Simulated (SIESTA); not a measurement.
Crystal: ZrO2.

```
Zr O
1.0
     5.26000    0.00000    0.00000
     0.00000    5.06800    0.00000
     0.00000    0.00000    5.07700
Zr O
4 8
Direct
  0.53000 0.73300 0.25000
  0.47000 0.26700 0.75000
  0.03000 0.26700 0.25000
  0.97000 0.73300 0.75000
  0.72900 0.46300 0.50000
  0.27100 0.53700 0.00000
  0.22900 0.53700 0.50000
  0.77100 0.46300 0.00000
  0.86100 0.93200 0.39400
  0.13900 0.06800 0.89400
  0.36100 0.06800 0.39400
  0.63900 0.93200 0.89400
```

Measurements of this composition are mostly on another form, of space group No. 14.

Program: SIESTA 5.4.2. Alike in all runs: task band structure; no spin polarisation; cell as given; k mesh 5 × 5 × 5; smearing fermi-dirac 0.05 eV; grid cutoff 800 Ry; energy shift 0.003 Ry.

Task: Order these runs on this cell by their pressure, lowest first.
A. level PBEsol; potentials or basis PseudoDojo 0.4 standard (PBEsol files), DZP (energy shift 0.003 Ry; two zetas on semicore shells)
B. level PBE; potentials or basis PseudoDojo 0.4 standard (PBE files), DZP (energy shift 0.003 Ry; two zetas on semicore shells)
C. level LDA; potentials or basis PseudoDojo 0.4 standard (LDA files), DZP (energy shift 0.003 Ry; two zetas on semicore shells)

Result: C (-0.7 GPa), A (4.5 GPa), B (11.7 GPa).

Caveats: the basis of atomic orbitals isn't converged, which shifts pressures, moduli and gaps.

Wall times with 12 atoms in the input: PBEsol band structure, 3.6 min; LDA band structure, 3.8 min; PBE band structure, 4 min. They ran on one thread of Arm Neoverse V2. Launch command of the longest: `siesta ZrO2.fdf > ZrO2.out 2>&1`. The times give a sense of scale, and aren't a controlled comparison. The hosts were shared, so the times are rough.
